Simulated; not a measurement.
## LiBr: from pressures at one cell to lattice constants

```yaml
crystal:
  lattice:
    - [0.00000, 2.74450, 2.74450]
    - [2.74450, 0.00000, 2.74450]
    - [2.74450, 2.74450, 0.00000]
  atoms:
    - { symbol: Li, position: [0.00000, 0.00000, 0.00000] }
    - { symbol: Br, position: [0.50000, 0.50000, 0.50000] }
```

The cell is COD entry 1011363, as deposited and not checked against the literature; nothing was relaxed. It is an old determination, and later ones may differ.

All-electron LAPW, scalar-relativistic.

Sampling and basis: a Γ-centred 8×8×8 k mesh, Fermi–Dirac smearing of 0.03 eV, basis error target 0.5 meV/atom, no spin polarisation.

With PBE, a Birch–Murnaghan fit over five volumes gives V0 = 20.92 Å³/atom, B0 = 25.7 GPa and B0′ = 4.37. At the listed cell (20.67 Å³/atom) the functionals give these pressures:

| functional | P (GPa) |
| --- | --- |
| PBE | 0.32 |
| LDA | -2.65 |
| PBEsol | -1.14 |
| r²SCAN | -0.15 |

Taking the stiffness at this cell, B = B0 + B0′P = 27.1 GPa, to hold for all functionals, estimate each one's zero-pressure volume for this shape.

Murnaghan's form from the cell, V0 = V (1 − B0′P/B)^(−1/B0′), gives PBEsol 19.89, r²SCAN 20.56 Å³/atom, against 20.92 for PBE; in length, PBEsol -1.7 %, r²SCAN -0.6 % from PBE. Each functional's own stiffness differs, by 20 to 30 % at times, and the shifts of volume are uncertain by as much. LDA lies too far from zero pressure for this estimate.

Run times: 8 timed runs behind this (inputs of 2 atoms) took 1.9 to 5.7 s of wall time each (median 2.6 s), on one thread (processor not recorded). The program was a development build.
